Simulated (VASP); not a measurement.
Crystal: TiO.

```xyz
6
Lattice="4.9891 0.0000 0.0000 -2.4945 4.3207 0.0000 0.0000 0.0000 2.8733" Properties=species:S:1:pos:R:3 pbc="T T T"
Ti    0.0000    0.0000    0.0000
Ti    0.0000    2.8805    1.4367
Ti    2.4945    1.4402    1.4367
O    -0.9839    1.7043    0.0000
O     1.9679    0.0000    0.0000
O     1.5106    2.6164    0.0000
```

The cell comes from a database or a generator and needn't be the stable form of this composition.

```yaml
Program: VASP 6.6.1
Task: single point
Functional: PBEsol
Potentials_or_basis: VASP PAW PBE potentials, release 64 (Ti_sv, O)
Cutoff: 520 eV
k_mesh: 6 × 6 × 9
Occupations: fermi-dirac, width 0.05 eV
Spin: no spin polarisation
```

On this cell: pressure -5.1 GPa; largest force 0.018 eV/Å; band gap on the k mesh none (metal or under the smearing width).

The same run follows on a disturbed copy (atoms moved at random, drawn with an rms of 0.05 Å):

```xyz
6
Lattice="4.9891 0.0000 0.0000 -2.4945 4.3207 0.0000 0.0000 0.0000 2.8733" Properties=species:S:1:pos:R:3 pbc="T T T"
Ti    0.0007   -0.0417    0.0497
Ti   -0.0392    2.8260    1.4161
Ti    2.4742    1.3908    1.4227
O    -0.9678    1.7002    0.0101
O     1.9516   -0.0134    0.0170
O     1.5092    2.6028   -0.0111
```

Q: What changes?

A: The energy (extrapolated to zero smearing) moves by +10.6 meV/atom; pressure -4.5 GPa; largest force 0.911 eV/Å; band gap on the k mesh none (metal or under the smearing width).

Forces in eV/Å, atoms in the order of the input:
```
Ti  -0.252  0.374 -0.421
Ti   0.593  0.513  0.465
Ti   0.155  0.397  0.324
O   -0.408 -0.648 -0.204
O    0.110 -0.275 -0.248
O   -0.197 -0.362  0.085
```

Stress tensor (GPa, compression positive):
```
-3.97  1.36  0.28
 1.36 -3.79  0.42
 0.28  0.42 -5.63
```

Caveats: the PAW data sets were made with another functional, which shifts forces and pressure a little; semilocal functionals often make such compounds metallic where correlation or magnetic order opens a gap, which also shifts bond lengths.

Run times: of two timed runs behind this (PBEsol single point; inputs of 6 atoms), the shorter needed 41 s of wall time and the longer 3 min, on 2 MPI ranks of Intel Xeon Platinum 8259CL (Skylake/Cascade Lake). Launch command: `mpirun -np 2 vasp_std > vasp.out`. The hosts were shared with other jobs, which can slow a run.
